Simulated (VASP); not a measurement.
# YbH3 (Fm-3m) in VASP: relaxation of cell and atoms with PBE

Aim: the relaxation of cell and atoms of YbH3 with PBE.

Everything below comes from runs of VASP 6.6.1. Logs are shortened: lines on timing, memory, paths and dates and some standing lists are left out, and cuts for length are marked.

### 1 Starting point

It takes space group Fm-3m (No. 225, cubic). Conventional cell: a = 5.210 Å, b = 5.210 Å, c = 5.210 Å, α = 90.00°, β = 90.00°, γ = 90.00°. Around Yb (site symmetry m-3m) lie 8 H at 2.26 Å. H (site symmetry -43m) is surrounded by 4 H at 2.26 Å and 4 Yb at 2.26 Å. H (site symmetry m-3m) has 8 H at 2.26 Å as nearest neighbours.

The cell comes from a database or a generator and needn't be the stable form of this composition.

### 2 Relaxation of cell and atoms, PBE

Contents of INCAR:

```
PREC = Accurate
ENCUT = 600
EDIFF = 1E-6
ISMEAR = 1
SIGMA = 0.15
LREAL = False
LASPH = True
NELM = 100
ALGO = Normal
ISIF = 3
LWAVE = False
LCHARG = False
GGA = PE
IBRION = 2
NSW = 50
EDIFFG = -0.01
```

Contents of KPOINTS:

```
Automatic mesh
0
Gamma
  7 7 7
```

Contents of POSCAR:

```
YbH3
1.0
    0.0000000000      2.6050000000      2.6050000000
    2.6050000000      0.0000000000      2.6050000000
    2.6050000000      2.6050000000      0.0000000000
Yb H
1 3
Direct
    0.0000000000      0.0000000000      0.0000000000
    0.7500000000      0.7500000000      0.7500000000
    0.2500000000      0.2500000000      0.2500000000
    0.5000000000      0.5000000000      0.5000000000
```

Potentials or basis: VASP PAW PBE potentials, release 64 (Yb, H).

Launch:

```
cat potpaw_PBE.64/Yb/POTCAR potpaw_PBE.64/H/POTCAR > POTCAR
mpirun -np 1 vasp_std > vasp.out
```

OUTCAR:

```text
PREC = Accurate
   ENCUT = 600
   EDIFF = 1E-6
   ISMEAR = 1
   LREAL = False
   LASPH = True
   NELM = 100
   ISIF = 3
   GGA = PE
   IBRION = 2
   NSW = 50
   EDIFFG = -0.01

 ion  position               nearest neighbor table
   1  0.000  0.000  0.000-   2 2.26   2 2.26   2 2.26   2 2.26   3 2.26   3 2.26   3 2.26   3 2.26

   2  0.750  0.750  0.750-   1 2.26   1 2.26   1 2.26   1 2.26
   3  0.250  0.250  0.250-   1 2.26   1 2.26   1 2.26   1 2.26
   4  0.500  0.500  0.500-

  LATTYP: Found a face centered cubic cell.
 ALAT       =     5.2100000000

  Lattice vectors:

 A1 = (   0.0000000000,   2.6050000000,   2.6050000000)
 A2 = (   2.6050000000,   0.0000000000,   2.6050000000)
 A3 = (   2.6050000000,   2.6050000000,   0.0000000000)

Analysis of symmetry for initial positions (statically):
=====================================================================
 Subroutine PRICEL returns:
 Original cell was already a primitive cell.

 Routine SETGRP: Setting up the symmetry group for a
 face centered cubic supercell.

 Subroutine GETGRP returns: Found 48 space group operations
 (whereof 48 operations were pure point group operations)
 out of a pool of 48 trial point group operations.

The static configuration has the point symmetry O_h .

Analysis of symmetry for dynamics (positions and initial velocities):
=====================================================================
 Subroutine PRICEL returns:
 Original cell was already a primitive cell.

 Routine SETGRP: Setting up the symmetry group for a
 face centered cubic supercell.

 Subroutine GETGRP returns: Found 48 space group operations
 (whereof 48 operations were pure point group operations)
 out of a pool of 48 trial point group operations.

The dynamic configuration has the point symmetry O_h .

 Subroutine INISYM returns: Found 48 space group operations
 (whereof 48 operations are pure point group operations),
 and found     1 'primitive' translations

----------------------------------------------------------------------------------------

                                     Primitive cell

  volume of cell :      35.3552

  direct lattice vectors                    reciprocal lattice vectors
     0.000000000  2.605000000  2.605000000    -0.191938580  0.191938580  0.191938580
     2.605000000  0.000000000  2.605000000     0.191938580 -0.191938580  0.191938580
     2.605000000  2.605000000  0.000000000     0.191938580  0.191938580 -0.191938580

  length of vectors
     3.684026330  3.684026330  3.684026330     0.332447372  0.332447372  0.332447372

  position of ions in fractional coordinates (direct lattice)
     0.000000000  0.000000000  0.000000000
     0.750000000  0.750000000  0.750000000
     0.250000000  0.250000000  0.250000000
     0.500000000  0.500000000  0.500000000

  ion indices of the primitive-cell ions
   primitive index   ion index
                 1           1
                 2           2
                 3           3
                 4           4

----------------------------------------------------------------------------------------

 KPOINTS: Automatic mesh

Automatic generation of k-mesh.
 Grid dimensions read from file:
 generate k-points for:    7    7    7

 Generating k-lattice:

  Cartesian coordinates                     Fractional coordinates (reciprocal lattice)
    -0.027419797  0.027419797  0.027419797     0.142857143  0.000000000  0.000000000
     0.027419797 -0.027419797  0.027419797     0.000000000  0.142857143  0.000000000
     0.027419797  0.027419797 -0.027419797     0.000000000  0.000000000  0.142857143

  Length of vectors
     0.047492482  0.047492482  0.047492482

  Shift w.r.t. Gamma in fractional coordinates (k-lattice)
     0.000000000  0.000000000  0.000000000

 Subroutine IBZKPT returns following result:
 ===========================================

 Found     20 irreducible k-points:

 Following reciprocal coordinates:
            Coordinates               Weight
  0.000000  0.000000  0.000000      1.000000
  0.142857  0.000000  0.000000      8.000000
  0.285714  0.000000  0.000000      8.000000
  0.428571  0.000000  0.000000      8.000000
  0.142857  0.142857  0.000000      6.000000
  0.285714  0.142857  0.000000     24.000000
[... 12 lines left out ...]
 -0.428571  0.428571  0.142857     24.000000
 -0.285714  0.428571  0.142857     24.000000
   k-points           NKPTS =     20   k-points in BZ     NKDIM =     20   number of bands    NBANDS=     17
   number of dos      NEDOS =    301   number of ions     NIONS =      4
   total plane-waves  NPLWV =  27000
   dimension x,y,z NGX =    30 NGY =   30 NGZ =   30
   dimension x,y,z NGXF=    60 NGYF=   60 NGZF=   60
   ions per type =               1   3
   NGX,Y,Z   is equivalent  to a cutoff of  13.54, 13.54, 13.54 a.u.
   NGXF,Y,Z  is equivalent  to a cutoff of  27.08, 27.08, 27.08 a.u.
 SYSTEM =  unknown system
   PREC   = accura    normal or accurate (medium, high low for compatibility)
   ISTART =      0    job   : 0-new  1-cont  2-samecut
   ICHARG =      2    charge: 1-file 2-atom 10-const
   ISPIN  =      1    spin polarized calculation?
   LNONCOLLINEAR =      F non collinear calculations
   LSORBIT =      F    spin-orbit coupling
   LASPH  =      T    aspherical Exc in radial PAW
   ENCUT  =  600.0 eV  44.10 Ry    6.64 a.u.   7.36  7.36  7.36*2*pi/ulx,y,z
   NELM   =    100;   NELMIN=  2; NELMDL= -5     # of ELM steps
   EDIFF  = 0.1E-05   stopping-criterion for ELM
   LREAL  =      F    real-space projection
   EDIFFG = -.1E-01   stopping-criterion for IOM
   NSW    =     50    number of steps for IOM
   IBRION =      2    ionic relax: 0-MD 1-quasi-New 2-CG
   NFREE  =      1    steps in history (QN), initial steepest desc. (CG)
   ISIF   =      3    stress and relaxation
   ISYM   =      2    0-nonsym 1-usesym 2-fastsym
   POTIM  = 0.5000    time-step for ionic-motion
   TEBEG  =    0.0;   TEEND  =   0.0 temperature during run
   PSTRESS=    0.0 pullay stress
   NELECT =      27.0000    total number of electrons
   NUPDOWN=      -1.0000    fix difference up-down
   EMIN   =  10.00;   EMAX   =-10.00  energy-range for DOS
   EFERMI =   0.00;   METHOD = LEGACY
   ISMEAR =     1;   SIGMA  =   0.15  broadening in eV -4-tet -1-fermi 0-gaus
   EFERMI_NEDOS =   21; number of points for ismear=-14 and -15
   IALGO  =     38    algorithm
   IMIX   =      4    mixing-type and parameters
     AMIX     =   0.40;   BMIX     =  1.00
     AMIX_MAG =   1.60;   BMIX_MAG =  1.00
  volume/ion in A,a.u.               =       8.84        59.65
  Fermi-wavevector in a.u.,A,eV,Ry     =   1.496391  2.827769 30.465967  2.239185
  Thomas-Fermi vector in A             =   2.608413
   LORBIT       =      0    0 simple, 1 ext, 2 COOP (PROOUT), +10 PAW based schemes
   GGA     = PE    functional components
   LHFCALC =     F    Hartree Fock is set to
   AEXX    =    0.0000 exact exchange contribution
   IVDW    =     0    specifies the selected vdW correction
   LEPSILON=     F    determine dielectric tensor
   LRPA    =     F    only Hartree local field effects (RPA)
 conjugate gradient relaxation of ions
 non-spin polarized calculation
 Methfessel and Paxton  Order N= 1 SIGMA  =   0.15
  energy-cutoff  :      600.00
  volume of cell :       35.36
 maximum number of plane-waves:      1243
 NGX is ok and might be reduce to    30
   NGX = 15   NGY = 15   NGZ = 15

--------------------------------------- Ionic step        1  -------------------------------------------

 number of electron      26.9999996 magnetization

 Free energy of the ion-electron system (eV)
  ---------------------------------------------------
  ext. energy  EPLUGINS =         0.00000000
  ---------------------------------------------------
  free energy    TOTEN  =       -15.23177899 eV

  energy without entropy =      -15.27539274  energy(sigma->0) =      -15.24631690

 E-fermi :   1.3756     XC(G=0): -10.8756

 val. band max:        1.3142398346   @ k =   0.2857   0.1429   0.0000
 cond. band min:       1.4206536182   @ k =   0.4286   0.2857   0.1429
 fundamental gap:      0.1064137836
 Fermi energy:         1.3756058116

 k-point     1 :       0.0000    0.0000    0.0000
  band No.  band energies     occupation
      1     -49.6481      2.00000
      2     -21.6842      2.00000
      3     -21.6842      2.00000
      4     -21.6842      2.00000
      5      -7.0715      2.00000
      6       0.0343      2.00000
[... 9 lines left out ...]
     16       4.5975      0.00000
     17       4.5975      0.00000

 k-point     2 :       0.1429    0.0000    0.0000
  band No.  band energies     occupation
      1     -49.6445      2.00000
      2     -21.7681      2.00000
      3     -21.6937      2.00000
      4     -21.6937      2.00000
      5      -6.6333      2.00000
      6      -0.3055      2.00000
[... 9 lines left out ...]
     16       4.8017      0.00000
     17       6.3505      0.00000
[... 447 lines left out ...]
 VOLUME and BASIS-vectors are now :
 -----------------------------------------------------------------------------
  energy-cutoff  :      600.00
  volume of cell :       32.51
      direct lattice vectors                 reciprocal lattice vectors
    -0.000000000  2.533073483  2.533073483    -0.197388668  0.197388668  0.197388668
     2.533073483  0.000000000  2.533073483     0.197388668 -0.197388668  0.197388668
     2.533073483  2.533073483  0.000000000     0.197388668  0.197388668 -0.197388668

 POSITION                                       TOTAL-FORCE (eV/Angst)
 -----------------------------------------------------------------------------------
     -0.00000      0.00000      0.00000         0.000000     -0.000000     -0.000000
      3.79961      3.79961      3.79961         0.000000      0.000000      0.000000
      1.26654      1.26654      1.26654        -0.000000     -0.000000     -0.000000
      2.53307      2.53307      2.53307         0.000000     -0.000000     -0.000000
 -----------------------------------------------------------------------------------
    total drift:                                0.000000     -0.000000     -0.000000

  FREE ENERGIE OF THE ION-ELECTRON SYSTEM (eV)
  ---------------------------------------------------
  free  energy   TOTEN  =       -15.2781532427 eV

  energy  without entropy=      -15.2970349533  energy(sigma->0) =      -15.28444715

--------------------------------------- Ionic step        4  -------------------------------------------

 number of electron      27.0000006 magnetization

 Free energy of the ion-electron system (eV)
  ---------------------------------------------------
  ext. energy  EPLUGINS =         0.00000000
  ---------------------------------------------------
  free energy    TOTEN  =       -15.27876869 eV

  energy without entropy =      -15.29954588  energy(sigma->0) =      -15.28569442

 E-fermi :   1.7629     XC(G=0): -11.2267

 val. band max:        1.6573556225   @ k =   0.2857   0.1429   0.0000
 cond. band min:       1.7736822938   @ k =   0.4286   0.2857   0.1429
 fundamental gap:      0.1163266712
 Fermi energy:         1.7628726378

 k-point     1 :       0.0000    0.0000    0.0000
  band No.  band energies     occupation
      1     -49.2476      2.00000
      2     -21.2452      2.00000
      3     -21.2452      2.00000
      4     -21.2452      2.00000
      5      -7.1263      2.00000
      6       0.2566      2.00000
[... 9 lines left out ...]
     16       4.9093      0.00000
     17       4.9093      0.00000

 k-point     2 :       0.1429    0.0000    0.0000
  band No.  band energies     occupation
      1     -49.2425      2.00000
      2     -21.3547      2.00000
      3     -21.2572      2.00000
      4     -21.2572      2.00000
      5      -6.6478      2.00000
      6      -0.1116      2.00000
[... 9 lines left out ...]
     16       5.1314      0.00000
     17       6.8570      0.00000
[... 371 lines left out ...]
 VOLUME and BASIS-vectors are now :
 -----------------------------------------------------------------------------
  energy-cutoff  :      600.00
  volume of cell :       32.92
      direct lattice vectors                 reciprocal lattice vectors
    -0.000000000  2.543683995  2.543683995    -0.196565297  0.196565297  0.196565297
     2.543683995  0.000000000  2.543683995     0.196565297 -0.196565297  0.196565297
     2.543683995  2.543683995  0.000000000     0.196565297  0.196565297 -0.196565297

 POSITION                                       TOTAL-FORCE (eV/Angst)
 -----------------------------------------------------------------------------------
      0.00000      0.00000      0.00000        -0.000000     -0.000000      0.000000
      3.81553      3.81553      3.81553         0.000000     -0.000000     -0.000000
      1.27184      1.27184      1.27184         0.000000      0.000000      0.000000
      2.54368      2.54368      2.54368        -0.000000     -0.000000      0.000000
 -----------------------------------------------------------------------------------
    total drift:                                0.000000     -0.000000     -0.000000

  FREE ENERGIE OF THE ION-ELECTRON SYSTEM (eV)
  ---------------------------------------------------
  free  energy   TOTEN  =       -15.2787686930 eV

  energy  without entropy=      -15.2995458796  energy(sigma->0) =      -15.28569442

 reached required accuracy - stopping structural energy minimisation
```

Run time: 58 s. Hardware: 1 thread of Intel Xeon 6975P-C (Granite Rapids), shared host; peak memory 0.19 GiB.

Results:

```yaml
Free_energy: -15.2788 eV
Relaxed_volume: 8.23 Å³/atom
Relaxed_cell: a = 3.597 Å, b = 3.597 Å, c = 3.597 Å, α = 60.00°, β = 60.00°, γ = 60.00°
Space_group_after_relaxing_to_0.05_Å: Fm-3m (No. 225)
Energy_gained_by_relaxing: 11.7 meV/atom
Ionic_steps: 4
Pressure_after_relaxing: 0.0 GPa
Band_gap_on_the_k_mesh: none (metal or under the smearing width)
```

Step by step:
| step | energy change (eV) | largest force (eV/Å) | pressure (GPa) | volume (Å³) |
| --- | --- | --- | --- | --- |
| 1 | 0.0000 | 0.0000 | -5.82 | 35.36 |
| 2 | -0.0403 | 0.0000 | -2.29 | 33.74 |
| 3 | -0.0464 | 0.0000 | 1.20 | 32.51 |
| 4 | -0.0470 | 0.0000 | -0.02 | 32.92 |

Final structure:
```
Yb H
1.0
     0.00000    2.54368    2.54368
     2.54368    0.00000    2.54368
     2.54368    2.54368    0.00000
Yb H
1 3
Direct
  0.00000 0.00000 0.00000
  0.75000 0.75000 0.75000
  0.25000 0.25000 0.25000
  0.50000 0.50000 0.50000
```

Levels at points of the mesh, in eV from the Fermi level:
| k point | band 10 | band 11 | band 12 | band 13 | band 14 | band 15 | band 16 | band 17 |
| --- | --- | --- | --- | --- | --- | --- | --- | --- |
| (0.00, 0.00, 0.00) | -0.29 | -0.29 | -0.29 | 1.41 | 2.76 | 3.15 | 3.15 | 3.15 |

Caveat: without U or exact exchange the f levels are misplaced, which can close gaps and shift moments and volumes. The run has no spin-orbit coupling, so splittings on Yb are missing.
